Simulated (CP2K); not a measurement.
# HgS (F-43m) in CP2K: notebook

Runs on HgS. Level: PBEsol. Tasks: single point, equation of state.

Program: CP2K 2026.2. These are calculated values, not measurements. Logs are shortened: lines on timing, memory, paths and dates and some standing lists are left out, and cuts for length are marked.

## (1) The crystal as given

The structure is cubic, space group F-43m (No. 216). The conventional cell has a = 5.852 Å, b = 5.852 Å, c = 5.852 Å, α = 90.00°, β = 90.00°, γ = 90.00°. Hg (site symmetry -43m) is surrounded by 4 S at 2.53 Å. S (site symmetry -43m) has 4 Hg at 2.53 Å as nearest neighbours.

Measurements of this composition are mostly on another form, of space group No. 152.

## (2) Single point, PBEsol, 25.05 Å³/atom

File hgs_eos.inp:

```
&GLOBAL
  PROJECT hgs_eos
  RUN_TYPE ENERGY_FORCE
  PRINT_LEVEL LOW
&END GLOBAL
&FORCE_EVAL
  METHOD QS
  STRESS_TENSOR ANALYTICAL
  &DFT
    BASIS_SET_FILE_NAME BASIS_MOLOPT_UZH
    POTENTIAL_FILE_NAME POTENTIAL_UZH
    &MGRID
      CUTOFF 450
      REL_CUTOFF 60
      NGRIDS 4
    &END MGRID
    &QS
      METHOD GPW
      EPS_DEFAULT 1.0E-9
    &END QS
    &KPOINTS
      SCHEME MONKHORST-PACK 8 8 8
      GAMMA_CENTERED T
      SYMMETRY T
      SYMMETRY_BACKEND SPGLIB
    &END KPOINTS
    &SCF
      SCF_GUESS ATOMIC
      EPS_SCF 1.0E-6
      MAX_SCF 100
      ADDED_MOS 10
      CHOLESKY OFF
      EPS_EIGVAL 1.0E-7
      &DIAGONALIZATION ON
        ALGORITHM STANDARD
      &END DIAGONALIZATION
      &MIXING ON
        METHOD BROYDEN_MIXING
        ALPHA 0.4
        BETA 1.5
        NBUFFER 8
      &END MIXING
      &SMEAR ON
        METHOD FERMI_DIRAC
        ELECTRONIC_TEMPERATURE 580.23
      &END SMEAR
    &END SCF
    &XC
      &XC_FUNCTIONAL
        &GGA_X_PBE_SOL
        &END GGA_X_PBE_SOL
        &GGA_C_PBE_SOL
        &END GGA_C_PBE_SOL
      &END XC_FUNCTIONAL
    &END XC
    &PRINT
      &KPOINTS ON
      &END KPOINTS
      &MULLIKEN ON
      &END MULLIKEN
      &MO ON
        ENERGIES T
        OCCUPATION_NUMBERS T
        &EACH
          QS_SCF 0
        &END EACH
        ADD_LAST NUMERIC
      &END MO
    &END PRINT
  &END DFT
  &SUBSYS
    &CELL
      ABC 4.1377767515 4.1377767515 4.1377767515
      ALPHA_BETA_GAMMA 59.9999999997 60.0000000004 60.0000000007
      PERIODIC XYZ
    &END CELL
    &COORD
      Hg  0.0000000000 0.0000000000 0.0000000000
      S   6.2066651272 3.5834197820 2.5338604276
    &END COORD
    &KIND Hg
      BASIS_SET TZVP-MOLOPT-PBE-GTH-q12
      POTENTIAL GTH-PBE-q12
    &END KIND
    &KIND S
      BASIS_SET TZVP-MOLOPT-PBE-GTH-q6
      POTENTIAL GTH-PBE-q6
    &END KIND
    &PRINT
      &ATOMIC_COORDINATES ON
      &END ATOMIC_COORDINATES
      &CELL ON
      &END CELL
    &END PRINT
  &END SUBSYS
  &PRINT
    &FORCES ON
    &END FORCES
    &STRESS_TENSOR ON
    &END STRESS_TENSOR
  &END PRINT
&END FORCE_EVAL
```

Potentials or basis: POTENTIAL_UZH Hg GTH-PBE-q12, S GTH-PBE-q6; TZVP-MOLOPT-PBE-GTH basis.

Command:

```bash
$ OMP_NUM_THREADS=2 cp2k.psmp -i hgs_eos.inp -o hgs_eos.out
```

hgs_eos.out:

```text

 CP2K| version string:                                       CP2K version 2026.2
 CP2K| Input file name                                               hgs_eos.inp

 GLOBAL| Force Environment number                                              1
 GLOBAL| Basis set file name                                    BASIS_MOLOPT_UZH
 GLOBAL| Potential file name                                       POTENTIAL_UZH
 GLOBAL| MM Potential file name                                     MM_POTENTIAL
 GLOBAL| Coordinate file name                                      __STD_INPUT__
 GLOBAL| Method name                                                        CP2K
 GLOBAL| Project name                                                    hgs_eos
 GLOBAL| Run type                                                   ENERGY_FORCE
 GLOBAL| FFT library                                                       FFTW3
[... 5 lines left out ...]
 GLOBAL| Global print level                                                  LOW
 GLOBAL| Total number of message passing processes                             1
 GLOBAL| Number of threads for this process                                    2
 GLOBAL| CPU model name                                                  UNKNOWN

 CELL| Volume [angstrom^3]:                                            50.094053
 CELL| Vector a [angstrom]:       4.138     0.000     0.000   |a| =     4.137777
 CELL| Vector b [angstrom]:       2.069     3.583     0.000   |b| =     4.137777
 CELL| Vector c [angstrom]:       2.069     1.194     3.378   |c| =     4.137777
 CELL| Angle (b,c), alpha [degree]:                                    60.000000
 CELL| Angle (a,c), beta  [degree]:                                    60.000000
 CELL| Angle (a,b), gamma [degree]:                                    60.000000
 CELL| Numerically orthorhombic:                                              NO
 CELL| Periodicity                                                           XYZ

 CELL_REF| Volume [angstrom^3]:                                        50.094053
 CELL_REF| Vector a [angstrom     4.138     0.000     0.000   |a| =     4.137777
 CELL_REF| Vector b [angstrom     2.069     3.583     0.000   |b| =     4.137777
 CELL_REF| Vector c [angstrom     2.069     1.194     3.378   |c| =     4.137777
 CELL_REF| Angle (b,c), alpha [degree]:                                60.000000
 CELL_REF| Angle (a,c), beta  [degree]:                                60.000000
 CELL_REF| Angle (a,b), gamma [degree]:                                60.000000
 CELL_REF| Numerically orthorhombic:                                          NO
 CELL_REF| Periodicity                                                       XYZ
[... 10 lines left out ...]

  Total number of            - Atomic kinds:                                   2
                             - Atoms:                                          2
                             - Shell sets:                                     2
                             - Shells:                                        17
                             - Primitive Cartesian functions:                 10
                             - Cartesian basis functions:                     58
                             - Spherical basis functions:                     51

  Maximum angular momentum of- Orbital basis functions:                        3
                             - Local part of the GTH pseudopotential:          0
                             - Non-local part of the GTH pseudopotential:      4

 MODULE QUICKSTEP: ATOMIC COORDINATES IN ANGSTROM

   Atom Kind Element         X             Y             Z       Z(eff)     Mass
      1    1 Hg   80      0.000000      0.000000      0.000000  12.0000 200.5900
      2    2 S    16      6.206665      3.583420      2.533860   6.0000  32.0650

 SCF PARAMETERS         Density guess:                                    ATOMIC
                        --------------------------------------------------------
[... 32 lines left out ...]
  Fermi energy:                                                 0.16316390439830

  Total energy:                                               -51.23594878208707
  Total energy (extrapolated to T->0):                        -51.23593772837162

 MO| EIGENVALUES AND OCCUPATION NUMBERS FOR K POINT 1
 MO|
 MO|  Index      Eigenvalue [a.u.]        Eigenvalue [eV]             Occupation
 MO|      1              -0.312540              -8.504642               2.000000
 MO|      2              -0.094368              -2.567884               2.000000
 MO|      3              -0.094368              -2.567881               2.000000
 MO|      4              -0.079743              -2.169911               2.000000
 MO|      5              -0.064673              -1.759850               2.000000
 MO|      6              -0.064673              -1.759849               2.000000
[... 11 lines left out ...]
 MO|     18               0.776464              21.128656               0.000000
 MO|     19               0.776469              21.128792               0.000000
 MO| Sum:                                                              18.000000
 MO| E(Fermi):            0.163164 a.u.          4.439916 eV

 MO| EIGENVALUES AND OCCUPATION NUMBERS FOR K POINT 2
 MO|
 MO|  Index      Eigenvalue [a.u.]        Eigenvalue [eV]             Occupation
 MO|      1              -0.313044              -8.518368               2.000000
 MO|      2              -0.095562              -2.600385               2.000000
 MO|      3              -0.092361              -2.513275               2.000000
 MO|      4              -0.085777              -2.334111               2.000000
 MO|      5              -0.066165              -1.800444               2.000000
 MO|      6              -0.063526              -1.728624               2.000000
[... 296 lines left out ...]
 MO| EIGENVALUES AND OCCUPATION NUMBERS FOR K POINT 14
 MO|
 MO|  Index      Eigenvalue [a.u.]        Eigenvalue [eV]             Occupation
 MO|      1              -0.308562              -8.396390               2.000000
 MO|      2              -0.092619              -2.520287               2.000000
 MO|      3              -0.089840              -2.444672               2.000000
 MO|      4              -0.079128              -2.153183               2.000000
 MO|      5              -0.064731              -1.761416               2.000000
 MO|      6              -0.061433              -1.671664               2.000000
[... 11 lines left out ...]
 MO|     18               0.751413              20.446986               0.000000
 MO|     19               0.810808              22.063216               0.000000
 MO| Sum:                                                              18.000000
 MO| E(Fermi):            0.163164 a.u.          4.439916 eV

 [... the levels of further k-points ...]

 !-----------------------------------------------------------------------------!
                     Mulliken Population Analysis

 #  Atom  Element  Kind  Atomic population                           Net charge
       1     Hg       1         11.443783                              0.556217
       2     S        2          6.556217                             -0.556217
 # Total charge                             18.000000                 -0.000000

 !-----------------------------------------------------------------------------!

 ENERGY| Total FORCE_EVAL ( QS ) energy [hartree]            -51.235952499630173

 FORCES| Atomic forces [hartree/bohr]
 FORCES|   Atom     x               y               z               |f|
 FORCES|      1 -7.86395036E-10 -1.40036550E-08 -3.02071636E-08   3.33045568E-08
 FORCES|      2  8.43930921E-10  1.40368551E-08  3.02305135E-08   3.33411078E-08
 FORCES| Sum     5.75358851E-11  3.32001435E-11  2.33499150E-11
 FORCES| Total atomic force                                       7.04119744E-11

 STRESS| Analytical stress tensor [bar]
 STRESS|                        x                   y                   z
 STRESS|      x        1.97655016290E+04  -3.40252070406E-02  -1.44156471568E-02
 STRESS|      y       -3.40252070406E-02   1.97655676462E+04  -4.18868866545E-02
 STRESS|      z       -1.44156471568E-02  -4.18868866545E-02   1.97656724836E+04
 STRESS| 1/3 Trace                                             1.97655805863E+04
 STRESS| Determinant                                           7.72198096908E+12

 STRESS| Eigenvectors and eigenvalues of the analytical stress tensor [bar]
 STRESS|                        1                   2                   3
 STRESS| Eigenvalues   1.97654823445E+04   1.97655722192E+04   1.97656871951E+04
 STRESS|      x           0.886370929139     -0.462781872383     -0.013398304773
 STRESS|      y           0.433449759217      0.839664888899     -0.327237193156
 STRESS|      z           0.162689527051      0.284246042969      0.944847238893
```

It took 21 s on 2 threads of Arm Neoverse V1, shared host; peak memory 0.29 GiB.

What came out:

- Free energy: -1394.2012 eV
- Pressure: 2.0 GPa
- Band gap on the k mesh: none (metal or under the smearing width)
- Mulliken charges: Hg +0.56; S -0.56 e

Caveat: Mulliken charges move with the basis; the potentials were made for another functional, which shifts forces and pressure; the basis of atomic orbitals isn't converged, which shifts pressures, moduli and gaps.

## (3) Single point, PBEsol, 24.55 Å³/atom (volume scaled by 0.98)

hgs_eos.inp, as its differences from that of step 2:

```diff
@@ -11,2 +11,3 @@
     POTENTIAL_FILE_NAME POTENTIAL_UZH
+    WFN_RESTART_FILE_NAME previous-RESTART.kp
     &MGRID
@@ -27,3 +28,3 @@
     &SCF
-      SCF_GUESS ATOMIC
+      SCF_GUESS RESTART
       EPS_SCF 1.0E-6
@@ -72,4 +73,4 @@
     &CELL
-      ABC 4.1377767515 4.1377767515 4.1377767515
-      ALPHA_BETA_GAMMA 59.9999999997 60.0000000004 60.0000000007
+      ABC 4.1100056010 4.1100056009 4.1100056009
+      ALPHA_BETA_GAMMA 59.9999999994 60.0000000006 60.0000000008
       PERIODIC XYZ
@@ -78,3 +79,3 @@
       Hg  0.0000000000 0.0000000000 0.0000000000
-      S   6.2066651272 3.5834197820 2.5338604276
+      S   6.1650084014 3.5593692601 2.5168541405
     &END COORD
```

Potentials or basis: POTENTIAL_UZH Hg GTH-PBE-q12, S GTH-PBE-q6; TZVP-MOLOPT-PBE-GTH basis.

Command:

```bash
$ OMP_NUM_THREADS=2 cp2k.psmp -i hgs_eos.inp -o hgs_eos.out
```

Wall time 16 s (2 threads of Arm Neoverse V1, shared host); peak memory 0.29 GiB.

The run converged. Its results:

```
Free energy            : -1394.1843 eV
Pressure               : 3.4 GPa
Band gap on the k mesh : none (metal or under the smearing width)
Mulliken charges       : Hg +0.55; S -0.55 e
```

Caveat: Mulliken charges move with the basis; the potentials were made for another functional, which shifts forces and pressure; the basis of atomic orbitals isn't converged, which shifts pressures, moduli and gaps.

## (4) Single point, PBEsol, 25.55 Å³/atom (volume scaled by 1.02)

hgs_eos.inp, as its differences from that of step 3:

```diff
@@ -73,4 +73,4 @@
     &CELL
-      ABC 4.1100056010 4.1100056009 4.1100056009
-      ALPHA_BETA_GAMMA 59.9999999994 60.0000000006 60.0000000008
+      ABC 4.1651800451 4.1651800451 4.1651800451
+      ALPHA_BETA_GAMMA 59.9999999998 60.0000000009 60.0000000006
       PERIODIC XYZ
@@ -79,3 +79,3 @@
       Hg  0.0000000000 0.0000000000 0.0000000000
-      S   6.1650084014 3.5593692601 2.5168541405
+      S   6.2477700676 3.6071517305 2.5506414494
     &END COORD
```

Command:

```bash
$ OMP_NUM_THREADS=2 cp2k.psmp -i hgs_eos.inp -o hgs_eos.out
```

Run time: 16 s. Hardware: 2 threads of Arm Neoverse V1, shared host; peak memory 0.29 GiB.

Results (log left out):

| Property | Result |
| --- | --- |
| Free energy | -1394.2094 eV |
| Pressure | 0.7 GPa |
| Band gap on the k mesh | none (metal or under the smearing width) |
| Mulliken charges | Hg +0.56; S -0.56 e |

Caveat: Mulliken charges move with the basis; the potentials were made for another functional, which shifts forces and pressure; the basis of atomic orbitals isn't converged, which shifts pressures, moduli and gaps.

## (5) Single point, PBEsol, 24.05 Å³/atom (volume scaled by 0.96)

hgs_eos.inp, as its differences from that of step 4:

```diff
@@ -73,4 +73,4 @@
     &CELL
-      ABC 4.1651800451 4.1651800451 4.1651800451
-      ALPHA_BETA_GAMMA 59.9999999998 60.0000000009 60.0000000006
+      ABC 4.0818539942 4.0818539941 4.0818539941
+      ALPHA_BETA_GAMMA 59.9999999997 60.0000000005 60.0000000011
       PERIODIC XYZ
@@ -79,3 +79,3 @@
       Hg  0.0000000000 0.0000000000 0.0000000000
-      S   6.2477700676 3.6071517305 2.5506414494
+      S   6.1227809911 3.5349892535 2.4996148725
     &END COORD
```

Command:

```bash
$ OMP_NUM_THREADS=2 cp2k.psmp -i hgs_eos.inp -o hgs_eos.out
```

It took 18 s on 2 threads of Arm Neoverse V1, shared host; peak memory 0.29 GiB.

The run converged. Its results:

- Free energy: -1394.1577 eV
- Pressure: 5.1 GPa
- Band gap on the k mesh: none (metal or under the smearing width)
- Mulliken charges: Hg +0.54; S -0.54 e

Caveat: Mulliken charges move with the basis; the potentials were made for another functional, which shifts forces and pressure; the basis of atomic orbitals isn't converged, which shifts pressures, moduli and gaps.

## (6) Single point, PBEsol, 26.05 Å³/atom (volume scaled by 1.04)

hgs_eos.inp, as its differences from that of step 5:

```diff
@@ -73,4 +73,4 @@
     &CELL
-      ABC 4.0818539942 4.0818539941 4.0818539941
-      ALPHA_BETA_GAMMA 59.9999999997 60.0000000005 60.0000000011
+      ABC 4.1922274267 4.1922274267 4.1922274266
+      ALPHA_BETA_GAMMA 59.9999999995 60.0000000002 60.0000000008
       PERIODIC XYZ
@@ -79,3 +79,3 @@
       Hg  0.0000000000 0.0000000000 0.0000000000
-      S   6.1227809911 3.5349892535 2.4996148725
+      S   6.2883411400 3.6305754500 2.5672045202
     &END COORD
```

Potentials or basis: POTENTIAL_UZH Hg GTH-PBE-q12, S GTH-PBE-q6; TZVP-MOLOPT-PBE-GTH basis.

Command:

```bash
$ OMP_NUM_THREADS=2 cp2k.psmp -i hgs_eos.inp -o hgs_eos.out
```

It took 16 s on 2 threads of Arm Neoverse V1, shared host; peak memory 0.28 GiB.

It converged, with:

| Quantity | Value |
| --- | --- |
| Free energy | -1394.2098 eV |
| Pressure | -0.5 GPa |
| Band gap on the k mesh | none (metal or under the smearing width) |
| Mulliken charges | Hg +0.57; S -0.57 e |

Caveat: Mulliken charges move with the basis; the potentials were made for another functional, which shifts forces and pressure; the basis of atomic orbitals isn't converged, which shifts pressures, moduli and gaps.

## (7) Single point, PBEsol, 23.54 Å³/atom (volume scaled by 0.94)

hgs_eos.inp, as its differences from that of step 6:

```diff
@@ -73,4 +73,4 @@
     &CELL
-      ABC 4.1922274267 4.1922274267 4.1922274266
-      ALPHA_BETA_GAMMA 59.9999999995 60.0000000002 60.0000000008
+      ABC 4.0533086267 4.0533086267 4.0533086266
+      ALPHA_BETA_GAMMA 59.9999999997 60.0000000004 60.0000000006
       PERIODIC XYZ
@@ -79,3 +79,3 @@
       Hg  0.0000000000 0.0000000000 0.0000000000
-      S   6.2883411400 3.6305754500 2.5672045202
+      S   6.0799629400 3.5102682401 2.4821344763
     &END COORD
```

Command:

```bash
$ OMP_NUM_THREADS=2 cp2k.psmp -i hgs_eos.inp -o hgs_eos.out
```

Wall time 16 s (2 threads of Arm Neoverse V1, shared host); peak memory 0.29 GiB.

It converged, with:

* Free energy: -1394.1201 eV
* Pressure: 6.9 GPa
* Band gap on the k mesh: none (metal or under the smearing width)
* Mulliken charges: Hg +0.53; S -0.53 e

Caveat: Mulliken charges move with the basis; the potentials were made for another functional, which shifts forces and pressure; the basis of atomic orbitals isn't converged, which shifts pressures, moduli and gaps.

## (8) Single point, PBEsol, 26.55 Å³/atom (volume scaled by 1.06)

hgs_eos.inp, as its differences from that of step 7:

```diff
@@ -73,4 +73,4 @@
     &CELL
-      ABC 4.0533086267 4.0533086267 4.0533086266
-      ALPHA_BETA_GAMMA 59.9999999997 60.0000000004 60.0000000006
+      ABC 4.2189302321 4.2189302321 4.2189302321
+      ALPHA_BETA_GAMMA 59.9999999994 60.0000000009 60.0000000006
       PERIODIC XYZ
@@ -79,3 +79,3 @@
       Hg  0.0000000000 0.0000000000 0.0000000000
-      S   6.0799629400 3.5102682401 2.4821344763
+      S   6.3283953481 3.6537007579 2.5835565823
     &END COORD
```

Command:

```bash
$ OMP_NUM_THREADS=2 cp2k.psmp -i hgs_eos.inp -o hgs_eos.out
```

Wall time 16 s (2 threads of Arm Neoverse V1, shared host); peak memory 0.28 GiB.

It converged, with:

```
Free energy            : -1394.2034 eV
Pressure               : -1.5 GPa
Band gap on the k mesh : none (metal or under the smearing width)
Mulliken charges       : Hg +0.57; S -0.57 e
```

Caveat: Mulliken charges move with the basis; the potentials were made for another functional, which shifts forces and pressure; the basis of atomic orbitals isn't converged, which shifts pressures, moduli and gaps.

## (9) Equation of state, PBEsol

Potentials or basis: POTENTIAL_UZH Hg GTH-PBE-q12, S GTH-PBE-q6; TZVP-MOLOPT-PBE-GTH basis.

No new run: the results of the series are fitted here.

Results:

- Equilibrium volume: 25.83 Å³/atom
- Bulk modulus: 60 GPa
- Pressure derivative of the bulk modulus: 4.9

Energy against volume, from the lowest point:
| volume (Å³/atom) | energy (meV/atom) |
| --- | --- |
| 23.544 | 44.84 |
| 24.045 | 26.07 |
| 24.546 | 12.76 |
| 25.047 | 4.33 |
| 25.548 | 0.24 |
| 26.049 | 0.00 |
| 26.550 | 3.22 |

Caveat: the potentials were made for another functional, which shifts forces and pressure; the basis of atomic orbitals isn't converged, which shifts pressures, moduli and gaps. Zero-point motion and thermal expansion aren't in these numbers.

## (10) For comparison

An earlier run on the cell as given: functional PBE; potentials or basis POTENTIAL_UZH Hg GTH-PBE-q12, S GTH-PBE-q6; TZVP-MOLOPT-PBE-GTH basis; density cutoff 6123 eV; k mesh 8 × 8 × 8; occupations fermi-dirac, width 0.05 eV; no spin polarisation.

- Pressure: 5.1 GPa
- Band gap on the k mesh: none (metal or under the smearing width)
- Mulliken charges: Hg +0.63; S -0.63 e
- Hirshfeld charges: Hg +0.23; S -0.23 e
